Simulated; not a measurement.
Crystal: GeSe.

```xyz
8
Lattice="10.7900 0.0000 0.0000 0.0000 3.8200 0.0000 0.0000 0.0000 4.3800" Properties=species:S:1:pos:R:3 pbc="T T T"
Se    1.5969    0.9550    2.2031
Se    6.9919    0.9550    4.3669
Se    3.7981    2.8650    0.0131
Se    9.1931    2.8650    2.1769
Ge    9.4844    0.9550    0.4643
Ge    4.0894    0.9550    1.7257
Ge    6.7006    2.8650    2.6543
Ge    1.3056    2.8650    3.9157
```

* Program: an electronic-structure code
* Task: relaxation of cell and atoms
* Functional: revPBE
* Potentials or basis: built-in PAW
* Cutoff: 420 eV (not typed: the program's choice for these potentials)
* k mesh: 3 × 7 × 6
* Occupations: fermi-dirac, width 0.05 eV
* Spin: no spin polarisation

At the start: volume 22.57 Å³/atom.

**Question.** How do energy, volume and symmetry change on relaxing?

**Answer.** It ends after 32 steps and the volume is 35.21 Å³/atom (+56.0 %); space group Pnma (No. 62, to 0.05 Å).

Step by step:
```csv
step,energy change (eV),largest force (eV/Å),volume (Å³)
1,0.0000,0.2649,180.53
2,-0.2569,0.0865,206.64
3,-0.2818,0.0422,207.83
4,-0.2945,0.0508,210.86
5,-0.2954,0.0823,213.27
6,-0.2987,0.0032,214.61
7,-0.2987,0.0010,215.14
8,-0.3106,0.0019,215.14
9,-0.3140,0.0063,219.34
10,-0.3163,0.0155,225.37
11,-0.3177,0.0027,228.31
12,-0.3194,0.0258,238.34
13,-0.3201,0.0324,240.03
14,-0.3207,0.0131,239.81
15,-0.3207,0.0202,240.07
16,-0.3212,0.0017,239.35
17,-0.3214,0.0029,239.02
18,-0.3215,0.0029,238.65
19,-0.3215,0.0013,238.50
20,-0.3318,0.0011,238.50
21,-0.3347,0.0113,238.75
22,-0.3454,0.0183,244.43
23,-0.3480,0.0714,249.90
24,-0.3529,0.0481,255.04
25,-0.3535,0.0314,261.24
26,-0.3547,0.0041,260.75
27,-0.3627,0.0051,260.75
28,-0.3663,0.0118,265.03
29,-0.3698,0.0195,271.23
30,-0.3704,0.0313,282.39
31,-0.3712,0.0034,281.68
32,-0.3750,0.0041,281.68
```

Final structure:
```
Se Ge
1.0
    15.71982    0.00000    0.00000
     0.00000    3.93976    0.00000
     0.00000    0.00000    4.54814
Se Ge
4 4
Cartesian
  2.6752 0.9849 1.8352
  10.5351 0.9849 4.9870
  5.1847 2.9548 -0.4389
  13.0446 2.9548 2.7129
  13.0425 0.9849 0.9520
  5.1826 0.9849 1.3221
  10.5372 2.9548 3.2261
  2.6773 2.9548 3.5961
```

Caveat: the volume moved by over 15 %; the plane-wave basis is chosen anew once the cell has moved, so the energies of steps on either side of that aren't comparable; this functional lacks dispersion, which binds the layers, so the pressure and a relaxed spacing across them are unreliable, and here the layers came unbound; the volume moved by +56 % from the deposited cell, more than functionals usually miss; the PAW data sets come from PBE, with cores solved anew for the run's functional, which leaves a small shift of forces and pressure.

The revPBE cell relaxation behind this (8 atoms in its input) took 6.3 min on 4 threads of Intel Xeon at 2.7 GHz, with a peak memory of 1.1 GiB. Launch command: `dft run input.yaml --threads 4 --pin off --max-ram 11264MiB --backend cpu --events-out ev --progress --plain --runs-dir out`. The host was shared with other jobs. The program was a development build.
